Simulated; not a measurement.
The system is TlPd3.

```xyz
4
Lattice="-2.0904 2.0904 3.7962 2.0904 -2.0904 3.7962 2.0904 2.0904 -3.7962" Properties=species:S:1:pos:R:3 pbc="T T T"
Tl    0.0000    0.0000    0.0000
Pd    2.0904    0.0000    1.8981
Pd    0.0000    2.0904    1.8981
Pd    0.0000    0.0000    3.7962
```

The cell comes from a database or a generator and needn't be the stable form of this composition.

* Program: an electronic-structure code
* Task: single point
* Functional: PBE
* Potentials or basis: built-in PAW
* Cutoff: 420 eV (not typed: the program's choice for these potentials)
* k mesh: 9 × 9 × 9
* Occupations: fermi-dirac, width 0.05 eV
* Spin: no spin polarisation

On this cell: pressure 3.6 GPa; largest force under 0.003 eV/Å; band gap on the k mesh none (metal or under the smearing width).

The same run follows on a disturbed copy (atoms moved at random, drawn with an rms of 0.05 Å):

```
Tl Pd
1.0
    -2.09036    2.09036    3.79616
     2.09036   -2.09036    3.79616
     2.09036    2.09036   -3.79616
Tl Pd
1 3
Cartesian
  0.0068 0.0751 -0.0083
  2.1313 -0.0397 1.8523
  -0.0190 2.1043 1.8586
  -0.0185 0.0379 3.7968
```

**Question.** What does the disturbed cell give?

**Answer.** The energy (extrapolated to zero smearing) moves by +13.1 meV/atom; pressure 4.2 GPa; largest force 0.683 eV/Å; band gap on the k mesh none (metal or under the smearing width).

Forces on the atoms (eV/Å):
```
Tl  -0.022 -0.478 -0.266
Pd  -0.318  0.534  0.282
Pd   0.181  0.086  0.299
Pd   0.159 -0.142 -0.316
```

Stress tensor (GPa, compression positive):
```
 3.85 -0.03 -0.15
-0.03  4.15  0.25
-0.15  0.25  4.49
```

Timing: of two timed runs behind this (PBE single point; inputs of 4 atoms), the shorter took 5 s of wall time and the longer 50 s, on 2 threads of Intel Xeon at 2.7 GHz. Launch command: `dft run input.yaml --threads 2 --pin off --max-ram 5120MiB --backend cpu --events-out ev --progress --plain --runs-dir out`. The hosts were shared with other jobs. The program was a development build.
